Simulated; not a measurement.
Crystal: MgSi.

```
Si Mg
1.0
     4.44475    0.00000    0.00000
     0.00000    3.61767    0.00000
    -1.83150    0.00000    4.79113
Si Mg
2 2
Cartesian
  2.3450 2.7133 4.0574
  0.2683 0.9044 0.7337
  0.2015 0.9044 3.4329
  2.4118 2.7133 1.3582
```

The cell comes from a database or a generator and needn't be the stable form of this composition.

| Property | Result |
| --- | --- |
| Program | unnamed code |
| Task | single point |
| Functional | PBEsol |
| Potentials or basis | all-electron LAPW, scalar-relativistic |
| Cutoff | 209 eV (chosen from the basis error) |
| Basis error allowed | 0.001 eV/atom |
| k mesh | 7 × 7 × 6 |
| Occupations | fermi-dirac, width 0.05 eV |
| Spin | no spin polarisation |

On this cell: pressure -1.2 GPa; largest force 0.088 eV/Å; band gap on the k mesh none (metal or under the smearing width).

The same run follows on a disturbed copy (atoms moved at random, drawn with an rms of 0.05 Å):

```
Si Mg
1.0
     4.44475    0.00000    0.00000
     0.00000    3.61767    0.00000
    -1.83150    0.00000    4.79113
Si Mg
2 2
Cartesian
  2.3575 2.7262 4.0868
  0.3086 0.9318 0.7686
  0.2484 0.9289 3.3929
  2.4386 2.6808 1.3642
```

What does the disturbed cell give?

The energy (extrapolated to zero smearing) moves by +6.2 meV/atom; pressure -1.2 GPa; largest force 0.479 eV/Å; band gap on the k mesh none (metal or under the smearing width).

Forces on the atoms (eV/Å):
```
Si   0.245  0.124  0.029
Si  -0.110 -0.172 -0.434
Mg  -0.209 -0.033  0.370
Mg   0.075  0.080  0.035
```

Stress tensor (GPa, compression positive):
```
-0.93 -0.01 -0.73
-0.01 -1.74 -0.22
-0.73 -0.22 -0.81
```

Cost: of two timed runs behind this (PBEsol single point; inputs of 4 atoms), the shorter took 16 s of wall time and the longer 44 s, on 2 threads of AMD EPYC 7R43 (Zen 3). Launch command: `dft run input.yaml --threads 2 --pin off --max-ram 8192MiB --backend cpu --events-out ev --progress --plain --runs-dir out`. The hosts were shared, so the times are rough. The program was a development build.
